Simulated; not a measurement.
Mn3Si:

```xyz
4
Lattice="0.0000 2.8610 2.8610 2.8610 0.0000 2.8610 2.8610 2.8610 0.0000" Properties=species:S:1:pos:R:3 pbc="T T T"
Mn    4.2915    4.2915    4.2915
Mn    1.4305    1.4305    1.4305
Mn    2.8610    2.8610    2.8610
Si    0.0000    0.0000    0.0000
```

| Property | Result |
| --- | --- |
| Program | unnamed code |
| Task | single point |
| Functional | PBE |
| Potentials or basis | built-in PAW |
| Cutoff | 420 eV (not typed: the program's choice for these potentials) |
| k mesh | 8 × 8 × 8 |
| Occupations | fermi-dirac, width 0.05 eV |
| Spin | collinear spin, ferromagnetic start |
| Starting moments | [4.0, 4.0, 4.0, 0.0] μB |

On this cell: pressure -8.1 GPa; largest force zero by symmetry; net moment 1.01 μB per cell; site moments Mn -0.84, +2.59; Si +0.04 μB; band gap on the k mesh none (metal or under the smearing width).

The same run follows on a disturbed copy (atoms moved at random, drawn with an rms of 0.05 Å):

```
Mn Si
1.0
     0.00000    2.86100    2.86100
     2.86100    0.00000    2.86100
     2.86100    2.86100    0.00000
Mn Si
3 1
Cartesian
  4.3320 4.2528 4.3399
  1.4057 1.4756 1.4636
  2.8052 2.9087 2.8210
  -0.0313 -0.0319 0.0154
```

What does the disturbed cell give?

The energy (extrapolated to zero smearing) moves by +26.1 meV/atom; pressure -7.3 GPa; largest force 1.191 eV/Å; net moment 1.01 μB per cell; site moments Mn -0.78, -0.80, +2.48; Si +0.04 μB; band gap on the k mesh none (metal or under the smearing width).

Forces on the atoms (eV/Å):
```
Mn  -0.861  0.661 -0.490
Mn   0.201 -0.665 -0.185
Mn   0.429 -0.393  0.577
Si   0.231  0.397  0.097
```

Stress tensor (GPa, compression positive):
```
-7.39 -0.04  0.67
-0.04 -7.05 -0.42
 0.67 -0.42 -7.41
```

Caveats: the starting moments weren't kept.

Of two timed runs behind this (PBE single point; inputs of 4 atoms), the shorter needed 15 s of wall time and the longer 2.8 min, on one thread of Intel Xeon at 2.3 GHz. Launch command: `dft run input.yaml --threads 1 --pin off --max-ram 3584MiB --backend cpu --events-out ev --progress --plain --runs-dir out`. The hosts were shared, so the times are rough. The program was a development build.
